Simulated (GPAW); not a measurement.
Runs of GPAW 26.7.0 on TePb. The structure is cubic, space group Fm-3m (No. 225). The conventional cell has a = 6.462 Å, b = 6.462 Å, c = 6.462 Å, α = 90.00°, β = 90.00°, γ = 90.00°. Pb (site symmetry m-3m) has 6 Te at 3.23 Å as nearest neighbours. Around Te (site symmetry m-3m) lie 6 Pb at 3.23 Å. 

```tsv
task	level	potentials or basis	cell	smearing	eigensolver	optimizer	fmax	max steps	target pressure	pressure (GPa)	relaxed volume (Å³/atom)
relaxation of cell and atoms	BLYP+D4	PAW data sets generated in the run's folder for this functional, pw	relaxed to 1 GPa	fermi-dirac 0.05 eV	davidson	BFGS	0.02 eV/Å	100	1 GPa	1.0	-
single point	PBE	GPAW PAW data sets (gpaw-data 1.2.1), pw	as given	gaussian 0.03 eV	-	-	-	-	-	1.8	-
relaxation of cell and atoms	BLYP+D3(BJ)	PAW data sets generated in the run's folder for this functional, pw	relaxed	fermi-dirac 0.05 eV	davidson	FIRE	0.02 eV/Å	100	-	0.1	33.89
single point	RPBE	the program's PAW data sets (release 1.2.1) made for this functional, pw	as given	gaussian 0.1 eV	-	-	-	-	-	(a)	-
relaxation of cell and atoms	PBEsol+D4	PAW data sets generated in the run's folder for this functional, pw	relaxed	fermi-dirac 0.05 eV	-	LBFGS	0.01 eV/Å	100	-	0.0	32.37
single point	PBE	GPAW PAW data sets (gpaw-data 1.2.1), pw	as given	gaussian 0.029 eV	-	-	-	-	-	1.8	-
relaxation of cell and atoms	RPBE+D4	the program's PAW data sets (release 1.2.1) made for this functional, pw	relaxed to 2 GPa	fermi-dirac 0.05 eV	-	BFGS	0.02 eV/Å	60	2 GPa	2.0	-
relaxation of cell and atoms	LDA	the program's PAW data sets (release 1.2.1) made for this functional, pw	relaxed to 1 GPa	gaussian 0.01 eV	-	BFGS	0.02 eV/Å	60	1 GPa	1.0	-
relaxation of cell and atoms	revPBE+D3(BJ)	the program's PAW data sets (release 1.2.1) made for this functional, pw	relaxed	fermi-dirac 0.05 eV	-	BFGS	0.01 eV/Å	40	-	0.0	33.13
relaxation of cell and atoms	RPBE+D3(BJ)	the program's PAW data sets (release 1.2.1) made for this functional, pw	relaxed to 2 GPa	fermi-dirac 0.05 eV	-	FIRE	0.02 eV/Å	40	2 GPa	2.1	-
relaxation of cell and atoms	revPBE+D4	the program's PAW data sets (release 1.2.1) made for this functional, pw	relaxed to 20 GPa	fermi-dirac 0.05 eV	-	LBFGS	0.02 eV/Å	40	20 GPa	20.0	-
```

Alike in all rows: no spin polarisation; k mesh 7 × 7 × 7; cutoff (eV) 600.

Q: Fill in the values left out.

A: (a) 3.4.

Caveats: the real-space grid changes only in steps as the cell moves (some runs); the volume moved by over 15 % at a fixed basis, so the end points are rough (some runs).

Cost: 11 timed runs behind this (inputs of 2 atoms) needed 19 s to 2.5 min of wall time each (median 67 s), on one thread of Arm Neoverse V1. For example: RPBE single point, 19 s; revPBE+D3(BJ) cell relaxation, 55 s; LDA cell relaxation, 67 s; BLYP+D4 cell relaxation, 92 s; RPBE+D4 cell relaxation, 2.2 min; RPBE+D3(BJ) cell relaxation, 2.5 min. Each time covers all that its run computed. The hosts were shared with other jobs.
